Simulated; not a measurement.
GeF2 (P2_12_12_1) at 2 levels of theory

One geometry, relaxed with PBE; plane waves with PAW potentials, scalar-relativistic. No spin polarisation. Gaps are the least over mesh and band path; pressure is positive in compression.

```cif
data_structure
_symmetry_space_group_name_H-M 'P2_12_12_1'
_symmetry_Int_Tables_number 19
_cell_length_a 5.1355
_cell_length_b 5.2421
_cell_length_c 8.3969
_cell_angle_alpha 90.000
_cell_angle_beta 90.000
_cell_angle_gamma 90.000
_cell_volume 226.05
loop_
_atom_site_label
_atom_site_type_symbol
_atom_site_symmetry_multiplicity
_atom_site_Wyckoff_symbol
_atom_site_fract_x
_atom_site_fract_y
_atom_site_fract_z
_atom_site_occupancy
Ge1 Ge 4 a 0.21970 0.53637 0.12457 1
F1 F 4 a 0.97037 0.63972 0.97192 1
F2 F 4 a 0.10696 0.77382 0.27777 1
```

```
level  cutoff (eV)  k mesh  gap (eV)  pressure (GPa)
  PBE          420   6×4×4      4.06             0.0
```

Question: What comes out on the same cell with r2SCAN?

Answer:
```json
{"level": "r2SCAN", "cutoff (eV)": "500", "k mesh": "6×4×4", "gap (eV)": "4.47", "pressure (GPa)": "-3.4"}
```

The cell holds layers, chains or molecules and no dispersion correction was added, so their binding is poorly described.

It was relaxed from a cell as deposited in COD.

Wall time of the runs with 12 atoms in the input, where recorded: PBE single point, 5.4 min; r2SCAN single point, 8 min; PBE cell relaxation, 8.5 min. They ran on one thread of Intel Xeon Platinum 8259CL (Skylake/Cascade Lake). The times give a sense of scale, and aren't a controlled comparison. The hosts were shared, so the times are rough. The program was a development build.
